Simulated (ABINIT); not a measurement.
Crystal: BiTeBr.

```xyz
3
Lattice="4.3096 0.0000 0.0000 -2.1548 3.7322 0.0000 0.0000 0.0000 6.8078" Properties=species:S:1:pos:R:3 pbc="T T T"
Bi    0.0000    0.0000    0.0419
Te    0.0000    2.4882    1.7764
Br    2.1548    1.2441    4.9896
```

The cell is a database's computed one.

* Program: ABINIT 10.8.3 (patched build)
* Task: relaxation of cell and atoms
* Functional: LDA
* Potentials or basis: JTH PAW LDA v2.0
* Cutoff: 816 eV
* k mesh: 7 × 7 × 4
* Occupations: fermi-dirac, width 0.05 eV
* Spin: no spin polarisation

At the start: pressure -2.3 GPa; volume 36.50 Å³/atom.

**Question.** Where does the relaxation end?

**Answer.** Over 15 steps the energy falls by 26.2 meV/atom and the volume is 32.55 Å³/atom (-10.8 %); space group P3m1 (No. 156, to 0.05 Å).

Step by step:
| step | energy change (eV) | largest force (eV/Å) | pressure (GPa) | volume (Å³) |
| --- | --- | --- | --- | --- |
| 1 | 0.0000 | 0.1823 | -2.29 | 109.50 |
| 2 | -0.0108 | 0.1438 | -2.00 | 108.74 |
| 3 | -0.0464 | 0.3113 | 0.17 | 101.82 |
| 4 | -0.0533 | 0.3994 | 0.64 | 100.40 |
| 5 | -0.0604 | 0.1680 | 0.11 | 100.97 |
| 6 | -0.0643 | 0.0602 | -0.04 | 100.27 |
| 7 | -0.0674 | 0.0522 | -0.06 | 98.97 |
| 8 | -0.0701 | 0.0524 | -0.04 | 98.39 |
| 9 | -0.0766 | 0.1287 | 0.21 | 96.55 |
| 10 | -0.0645 | 0.2121 | -1.03 | 99.43 |
| 11 | -0.0777 | 0.0887 | 0.15 | 97.13 |
| 12 | -0.0781 | 0.0645 | 0.15 | 97.20 |
| 13 | -0.0786 | 0.0119 | 0.04 | 97.58 |
| 14 | -0.0786 | 0.0053 | 0.01 | 97.64 |
| 15 | -0.0786 | 0.0019 | 0.00 | 97.64 |

Final structure:
```cif
data_structure
_symmetry_space_group_name_H-M 'P 1'
_symmetry_Int_Tables_number 1
_cell_length_a 4.2270
_cell_length_b 4.2270
_cell_length_c 6.3097
_cell_angle_alpha 90.000
_cell_angle_beta 90.000
_cell_angle_gamma 120.000
_cell_volume 97.64
loop_
_atom_site_label
_atom_site_type_symbol
_atom_site_fract_x
_atom_site_fract_y
_atom_site_fract_z
_atom_site_occupancy
Bi1 Bi 0.00000 0.00000 0.00649 1
Te1 Te 0.33333 0.66667 0.28092 1
Br1 Br 0.66667 0.33333 0.71259 1
```

The LDA cell relaxation behind this (3 atoms in its input) needed 13 min (wall time) on 4 MPI ranks of Intel Xeon Platinum 8375C (Ice Lake). Command: `mpirun --bind-to none -np 4 abinit run.abi > log 2>&1`. The host was shared with other jobs.
